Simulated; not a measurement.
Crystal: ScGa3.

```
CELL_PARAMETERS angstrom
4.09500 0.00000 0.00000
0.00000 4.09500 0.00000
0.00000 0.00000 4.09500
ATOMIC_POSITIONS crystal
Ga 0.50000 0.50000 0.00000
Ga 0.50000 0.00000 0.50000
Ga 0.00000 0.50000 0.50000
Sc 0.00000 0.00000 0.00000
```

Program: an electronic-structure code. Alike in all runs: task band structure; potentials or basis built-in PAW; cell as given; smearing fermi-dirac 0.05 eV.

Task: Order these runs on this cell by their pressure, lowest first.
A. level revPBE; spin off; k mesh 7 × 7 × 7; cutoff (eV) 420
B. level PBEsol; spin SOC, no magnetisation; k mesh 5 × 5 × 5; cutoff (eV) 420
C. level BLYP; spin off; k mesh 7 × 7 × 7; cutoff (eV) 420
D. level r2SCAN; spin off; k mesh 7 × 7 × 7; cutoff (eV) 500
E. level LDA; spin SOC, no magnetisation; k mesh 5 × 5 × 5; cutoff (eV) 420

Result: E (-6.1 GPa), B (-3.1 GPa), D (-1.3 GPa), A (3.2 GPa), C (6.7 GPa).

Caveats: the PAW data sets come from PBE, with cores solved anew for the run's functional, which leaves a small shift of forces and pressure.

Runs at the PBE level aren't shown here.

Timing: 5 timed runs behind this (inputs of 4 atoms) needed 1.8 to 22 s of wall time each (median 20 s), on 2 threads of Intel Xeon 6975P-C (Granite Rapids) or Intel Xeon at 2.5 GHz (Skylake/Cascade Lake). The hosts were shared, so the times are rough. The program was a development build.
